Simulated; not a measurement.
## CuPt: the effect of target pressure

The system is CuPt.

```
CELL_PARAMETERS angstrom
1.36230 0.78652 4.24445
-1.36230 0.78652 4.24445
0.00000 -1.57305 4.24445
ATOMIC_POSITIONS crystal
Pt 0.50000 0.50000 0.50000
Cu 0.00000 0.00000 0.00000
```

The cell comes from a database or a generator and needn't be the stable form of this composition.

Alike in all runs:

| Quantity | Value |
| --- | --- |
| Program | unnamed code |
| Task | relaxation of cell and atoms |
| Functional | PBEsol |
| Potentials or basis | all-electron LAPW, scalar-relativistic |
| Basis error allowed | 0.001 eV/atom |
| k mesh | 11 × 11 × 11 |
| Occupations | fermi-dirac, width 0.05 eV |
| Spin | no spin polarisation |

Each run relaxes the cell or the atoms first.

```tsv
target pressure	relaxed volume (Å³/atom)
0 GPa	?
5 GPa	13.13
10 GPa	12.88
20 GPa	12.46
30 GPa	12.11
```

Task: What does the run with target pressure 0 GPa give?

Result: Relaxed volume 13.40 Å³/atom.

Worked out: In Murnaghan's law V^(-B') rises as a straight line in P. The other rows fit best with B' = 5.2, V0 = 13.41 Å³/atom and B0 = 223 GPa, which gives 13.41 Å³/atom at 0 GPa, against the run's 13.40.

Cost: 5 timed runs behind this (PBEsol cell relaxation; inputs of 2 atoms) needed 3.2 to 3.7 min of wall time each (median 3.6 min), on one thread of Arm Neoverse V2. Launch command: `dft run input.yaml --threads 1 --pin off --max-ram 3072MiB --backend cpu --events-out ev --progress --plain --runs-dir out`. The hosts were shared, and the program was a development build.
